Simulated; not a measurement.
**MgS3 under changes of volume**

One of the cells (18.721 Å³/atom); the others are scaled copies at fixed shape and fractional positions:

```
CELL_PARAMETERS angstrom
4.23063 0.00000 0.00000
0.00000 4.83045 0.00000
0.00000 0.00000 3.66443
ATOMIC_POSITIONS crystal
S 0.50000 0.50000 0.65472
S 0.00000 0.00000 0.34525
S 0.50000 0.00000 0.55686
Mg 0.00000 0.50000 0.10984
```

The cell comes from a database or a generator and needn't be the stable form of this composition.

* Program: an electronic-structure code
* Functional: PBEsol
* Potentials or basis: all-electron LAPW, scalar-relativistic
* Cutoff: 233 eV (chosen from the basis error)
* Basis error allowed: 0.001 eV/atom
* k mesh: 6 × 6 × 7
* Occupations: fermi-dirac, width 0.05 eV
* Spin: no spin polarisation

```csv
volume (Å³/atom),energy over the lowest point (meV/atom),pressure (GPa),largest force (eV/Å)
17.598,?,?,?
17.973,1.00,1.2,0.136
18.347,0.00,-0.4,0.081
18.721,2.55,-1.8,0.058
19.096,8.28,-3.1,0.062
19.470,16.89,-4.3,0.087
19.845,28.10,-5.3,0.110
```

What does the run at 17.598 Å³/atom give?

Energy over the lowest point 5.94 meV/atom; pressure 3.0 GPa; largest force 0.195 eV/Å.

Worked out: A Birch-Murnaghan fit of order 3 (a polynomial in V^(-2/3)) to the other rows has its minimum at 18.26 Å³/atom with B0 = V·E''(V) = 76 GPa and B' = 4.1 at fixed shape and positions, which overstates the stiffness. It gives 5.94 meV/atom at 17.598 Å³/atom, against the run's 5.94, and -dE/dV = 3.0 GPa, against 3.0.

Energies are extrapolated to zero smearing.

Cost: 7 timed runs behind this (PBEsol single point; inputs of 4 atoms) needed 26 to 28 s of wall time each (median 26 s), on 2 threads of Arm Neoverse V2. Launch command: `dft run input.yaml --threads 2 --pin off --max-ram 8192MiB --backend cpu --events-out ev --progress --plain --runs-dir out`. The hosts were shared, and the program was a development build.
